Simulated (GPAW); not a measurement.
# TiAs (P1) in GPAW: single point with PBE

Aim: the single point of TiAs with PBE.

Everything below comes from runs of GPAW 26.7.0. Logs are shortened: lines on timing, memory, paths and dates and some standing lists are left out, and cuts for length are marked. The log counts tension as positive stress, the text compression.

### Step 1. The cell of the first run

The typed cell holds 4 atoms: a = 3.680 Å, b = 3.680 Å, c = 6.024 Å, α = 90.00°, β = 90.00°, γ = 120.00°.

The cell is a database's computed one.

### Step 2. Single point, PBE (atoms moved at random, drawn with an rms of 0.05 Å)

File run.py:

```python
from ase import Atoms
from ase.dft.bandgap import bandgap
from ase.io import write
from ase.units import GPa
from gpaw import GPAW, PW

atoms = Atoms(['As', 'As', 'Ti', 'Ti'],
              cell=[[3.6801875022, 0.0, 0.0],
                    [-1.8400937511, 3.1871358676, 0.0],
                    [0.0, 0.0, 6.02366704]],
              scaled_positions=[[0.345654, 0.669543, 0.24646],
                                [0.680481, 0.347918, 0.753199],
                                [-0.00874, -0.00692, -0.002476],
                                [0.003778, 0.006743, 0.482635]],
              pbc=True)

calc = GPAW(mode=PW(600),
            xc='PBE',
            kpts={'size': (8, 8, 5), 'gamma': True},
            occupations={'name': 'fermi-dirac', 'width': 0.05},
            nbands=33,
            convergence={'density': 1e-05, 'energy': 1e-05},
            maxiter=150,
            txt='gpaw.txt')
atoms.calc = calc
energy = atoms.get_potential_energy()
forces = atoms.get_forces()
stress = atoms.get_stress()
calc.write('gs.gpw')
write('result.traj', atoms)
print(f'Energy: {energy:.6f} eV')
print('Forces (eV/A):')
print(forces.round(4))
print('Stress (GPa):', (stress / GPa).round(3))
print('Fermi level:', round(calc.get_fermi_level(), 4), 'eV')
print(f'Gap: {bandgap(calc)[0]:.4f} eV, direct: {bandgap(calc, direct=True)[0]:.4f} eV')
```

Potentials or basis: GPAW PAW data sets (gpaw-data 1.2.1), pw.

Command:

```
> OMP_NUM_THREADS=1 python run.py
```

gpaw.txt:

```text
__  _  _
 | _ |_)|_||  |
 |__||  | ||/\| - 26.7.0

Input parameters:
  mode=PW(ecut=600.0),
  convergence={'density': 1e-05, 'energy': 1e-05},
  kpts=MonkhorstPack(size=(8, 8, 5), gamma=True),
  maxiter=150,
  nbands=33,
  occupations=Occupations(name='fermi-dirac', width=0.05),
  xc=XC(name='PBE')

Diagonalizing LCAO Hamiltonian
Converting LCAO to pw mode

            As

       Ti
         As

       Ti

Atoms  # Å, Bohr magnetons
|   | symbol |         x |         y |         z |    initial magnetic moments |
|---|--------|-----------|-----------|-----------|-----------------------------|
| 0 |     As |  0.040050 |  2.133925 |  1.484593 | ( 0.0000,  0.0000,  0.0000) |
| 1 |     As |  1.864096 |  1.108862 |  4.537020 | ( 0.0000,  0.0000,  0.0000) |
| 2 |     Ti | -0.019431 | -0.022055 | -0.014915 | ( 0.0000,  0.0000,  0.0000) |
| 3 |     Ti |  0.001496 |  0.021491 |  2.907233 | ( 0.0000,  0.0000,  0.0000) |

Unit cell  # Å
| periodic |         x |        y |        z |  lengths |     angles |
|----------|-----------|----------|----------|----------|------------|
|      yes |  3.680188 | 0.000000 | 0.000000 | 3.680188 |  90.000000 |
|      yes | -1.840094 | 3.187136 | 0.000000 | 3.680188 |  90.000000 |
|      yes |  0.000000 | 0.000000 | 6.023667 | 6.023667 | 120.000000 |

Number of symmetries: 1
Symmetry operations  # r_c * U_cc + t_c -> r_c
|   | kind |            matrix            |
|---|------|------------------------------|
| 0 |  E   |  1, 0, 0,  0, 1, 0,  0, 0, 1 |

BZ-sampling:
  Number of BZ points: 320
  Number of IBZ points: 162

  Monkhorst-Pack size: [8, 8, 5]
  Monkhorst-Pack shift: [0.0625, 0.0625, 0.0]

K-points  # in reciprocal-cell coordinates
|     |                                coordinates |     weight |
|-----|--------------------------------------------|------------|
|   0 | (  0.00000000,   0.00000000,   0.00000000) | 0.00312500 |
|   1 | (  0.00000000,   0.00000000,   0.20000000) | 0.00625000 |
|   2 | (  0.00000000,   0.00000000,   0.40000000) | 0.00625000 |
|   3 | (  0.00000000,   0.12500000,  -0.40000000) | 0.00625000 |
|   4 | (  0.00000000,   0.12500000,  -0.20000000) | 0.00625000 |
|   5 | (  0.00000000,   0.12500000,   0.00000000) | 0.00625000 |
|   6 | (  0.00000000,   0.12500000,   0.20000000) | 0.00625000 |
|   7 | (  0.00000000,   0.12500000,   0.40000000) | 0.00625000 |
|   8 | (  0.00000000,   0.25000000,  -0.40000000) | 0.00625000 |
|   9 | (  0.00000000,   0.25000000,  -0.20000000) | 0.00625000 |
| ... |                                            |            |
| 161 | (  0.50000000,   0.50000000,   0.40000000) | 0.00625000 |

Plane wave coefficients: 2382
Cutoff: 600.0 eV

Spin-components: 1 (collinear spins)
Bands:           33
Projectors:      22
Spin-degeneracy: 2
Datatype:        complex128

Parallelization:
  kpt:    1
  domain: 1
  band:   1

Density:
  Valence electrons: 34.0
  Components: 1
  Grid points: [21 21 35]
  Charge: 0.0  # |e|

Potential:
  Grid points: [21 21 35]

species:
  As:
    name:    Arsenic
    Z:       33.0
    valence: 5
    core:    28
    charge:  0.0  # [|e|]
    compensation charges:
      type: gauss
      rc: 0.33  # [Å]
      lmax: 2
    cutoffs:
      filter: 1.87  # [Å]
      core: 2.96  # [Å]
    projectors
    | kind |    occ | energy [eV] | rcut [Å] |
    |------|--------|-------------|----------|
    |   4s |  2.000 |     -14.487 |    1.058 |
    |   4p |  3.000 |      -5.196 |    1.058 |
    |    s |        |      12.725 |    1.058 |
    |    p |        |      22.016 |    1.058 |
    |    d |        |       0.000 |    1.058 |

    Using partial waves for As as LCAO basis

  Ti:
    name:    Titanium
    Z:       22.0
    valence: 12
    core:    10
    charge:  0.0  # [|e|]
    compensation charges:
      type: gauss
      rc: 0.38  # [Å]
      lmax: 2
    cutoffs:
      filter: 2.23  # [Å]
      core: 1.02  # [Å]
    projectors
    | kind |    occ | energy [eV] | rcut [Å] |
    |------|--------|-------------|----------|
    |   3s |  2.000 |     -62.623 |    1.270 |
    |   4s |  2.000 |      -4.466 |    1.270 |
    |   3p |  6.000 |     -38.862 |    1.058 |
    |   4p |  0.000 |      -1.466 |    1.058 |
    |   3d |  2.000 |      -4.258 |    1.058 |
    |    d |        |      22.953 |    1.058 |

    Using partial waves for Ti as LCAO basis

Reference energy: -169453.975764  # eV

eigensolver:
  PPCG
  Converge bands: occupied
  niter=2

density mixing:
  MSR1-Mixer
  Pratt-step length: 0.05
  Maximum mixing coefficient: 0.75
  Old densities: 10
  SVD Regularization: 0.005
  Good broyden scale: 1.0
  Trust region scale: 1.0
  Backstep threshold: 4.0
  History deletion threshold: 6.0
  Fourier metric: weight=20.0, sigma=0.015

occupation numbers:
  Fermi-Dirac:
    width: 0.0500  # eV

poisson solver:
  ecut: 4800.0  # eV

xc functional:
  name: PBE with 2 nearest neighbor stencil

convergence criteria:
- Maximum integral of absolute [dens]ity change: 1e-05 electrons / valence electron
- Maximum [total energy] change in last 3 cyles: 1e-05 eV / valence electron
- Maximum integral of absolute [eigenst]ate change: 4e-08 eV^2 / valence electron
maximum number of iterations: 150

SCF iterations
|iter     | |      energy | eigst |  dens |
|---------|-|-------------|-------|-------|
|iter:   1| |  -26.621414 | +0.19 |       |
|iter:   2| |  -26.508238 | -2.63 | -1.19 |
|iter:   3| |  -26.429267 | -1.68 | -1.24 |
|iter:   4| |  -26.594883 | -2.26 | -1.35 |
|iter:   5| |  -26.214878 | -2.76 | -1.28 |
|iter:   6| |  -26.217752 | -3.07 | -1.86 |
|iter:   7| |  -26.217851 | -3.65 | -2.31 |
|iter:   8| |  -26.217756c| -4.72 | -2.86 |
|iter:   9| |  -26.217711c| -5.73 | -3.31 |
|iter:  10| |  -26.217710c| -6.60 | -3.76 |
|iter:  11| |  -26.217710c| -8.10c| -4.55 |
|iter:  12| |  -26.217710c| -8.76c| -5.19c|

Converged in 12 steps
Energy contributions relative to reference atoms: (reference = -169453.975764)

Energy contributions:
  Kinetic:          42.216198
  Coulomb:         -40.105293
  Zero:             -0.041759
  External:          0.000000
  Xc:              -28.270382
  Entropy:          -0.032949
  Spinorbit:         0.000000
  ----------------------------
  Free energy:     -26.234185
  Extrapolated:    -26.217710

dipole moment: (-0.002557, 0.132295, 18.737399)  # |e|*Ang

Fermi level: 8.673
Eigenvalues  # (at kpt = [0.000, 0.000, 0.000])
| band index |      eig [eV] | occ [0-2] |
|------------|---------------|-----------|
|          0 |       -48.675 |     2.000 |
|        ... |               |           |
|         10 |         2.688 |     2.000 |
|         11 |         5.753 |     2.000 |
|         12 |         5.793 |     2.000 |
|         13 |         7.280 |     2.000 |
|         14 |         8.399 |     1.992 |
|         15 |         8.406 |     1.990 |
|         16 |         8.526 |     1.899 |
|         17 |         8.560 |     1.811 |
|         18 |         9.478 |     0.000 |
|         19 |         9.502 |     0.000 |
|         20 |         9.630 |     0.000 |
|         21 |        10.208 |     0.000 |
|         22 |        10.242 |     0.000 |
|         23 |        11.785 |     0.000 |
|         24 |        12.892 |     0.000 |
|         25 |        13.918 |     0.000 |
|        ... |               |           |
|         32 |        21.007 |     0.000 |

No gap
No difference between direct/indirect transitions

Forces  # eV/Ang
|        x |        y |        z |
|----------|----------|----------|
| -0.44271 | -0.05188 | -0.17834 |  # As   0
| -0.19335 | -0.40589 | -0.65508 |  # As   1
|  0.42019 |  0.47728 | -0.14024 |  # Ti   2
|  0.21590 | -0.01953 |  0.97386 |  # Ti   3

Stress tensor  # eV/Ang^3
|         x |         y |         z |
|-----------|-----------|-----------|
| -0.003617 | -0.003100 | -0.000348 |
| -0.003100 | -0.010759 | -0.000971 |
| -0.000348 | -0.000971 | -0.017477 |

# Writing to gs.gpw (mode='')
```

Wall time 3.6 min (1 thread of Intel Xeon Platinum 8488C (Sapphire Rapids), shared host); peak memory 0.44 GiB.

Results:

| Quantity | Value |
| --- | --- |
| Free energy | -26.2342 eV |
| Pressure | 1.7 GPa |
| Largest force | 0.998 eV/Å |
| Band gap on the k mesh | none (metal or under the smearing width) |

Forces in eV/Å, atoms in the order of the input:
```
As  -0.443 -0.052 -0.178
As  -0.193 -0.406 -0.655
Ti   0.420  0.477 -0.140
Ti   0.216 -0.020  0.974
```
